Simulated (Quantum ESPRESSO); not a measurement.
# GdSi2 under changes of volume

One of the cells (19.367 Å³/atom); the others are scaled copies at fixed shape and fractional positions:

```
Gd Si
1.0
     4.05931    0.00000    0.00000
    -2.02965    3.51546    0.00000
     0.00000    0.00000    4.07150
Gd Si
1 2
Direct
  0.00000 0.00000 0.00000
  0.33333 0.66667 0.50000
  0.66667 0.33333 0.50000
```

The cell comes from a database or a generator and needn't be the stable form of this composition.

- Program: Quantum ESPRESSO 7.5
- Functional: PBE
- Potentials or basis: SSSP 1.3 efficiency PBE
- Cutoff: 748 eV
- Density cutoff: 5987 eV
- k mesh: 8 × 8 × 7
- Occupations: fermi-dirac, width 0.05 eV
- Spin: collinear spin, ferromagnetic start
- Starting moments: [7.0, 0.0, 0.0] μB

```tsv
volume (Å³/atom)	energy over the lowest point (meV/atom)	pressure (GPa)	moment (μB per cell)
18.205	24.38	6.6	6.66
18.593	11.31	4.4	6.66
18.980	3.38	2.3	6.67
19.367	0.00	0.5	6.68
19.755	0.62	-1.1	6.69
20.142	?	?	?
20.529	12.13	-3.7	6.71
```

Question: What does the run at 20.142 Å³/atom give?

Answer: Energy over the lowest point 4.82 meV/atom; pressure -2.4 GPa; moment 6.70 μB per cell.

Worked out: A Birch-Murnaghan fit of order 3 (a polynomial in V^(-2/3)) to the other rows has its minimum at 19.50 Å³/atom with B0 = V·E''(V) = 80 GPa and B' = 5.1 at fixed shape and positions, which overstates the stiffness. It gives 4.80 meV/atom at 20.142 Å³/atom, against the run's 4.82, and -dE/dV = -2.4 GPa, against -2.4. A straight line through the other rows of the moment, of slope 0.0229 μB per Å³/atom, gives 6.70 μB, against the run's 6.70.

Energies are extrapolated to zero smearing.

Caveats: without U or exact exchange the f levels are misplaced, which can shift volumes.

Run times: 7 timed runs behind this (PBE single point; inputs of 3 atoms) took 3.5 to 4.4 min of wall time each (median 3.9 min), on 2 threads of Intel Xeon Platinum 8488C (Sapphire Rapids). Launch command: `OMP_NUM_THREADS=2 pw.x -in pw.in > pw.out`. The hosts were shared with other jobs.
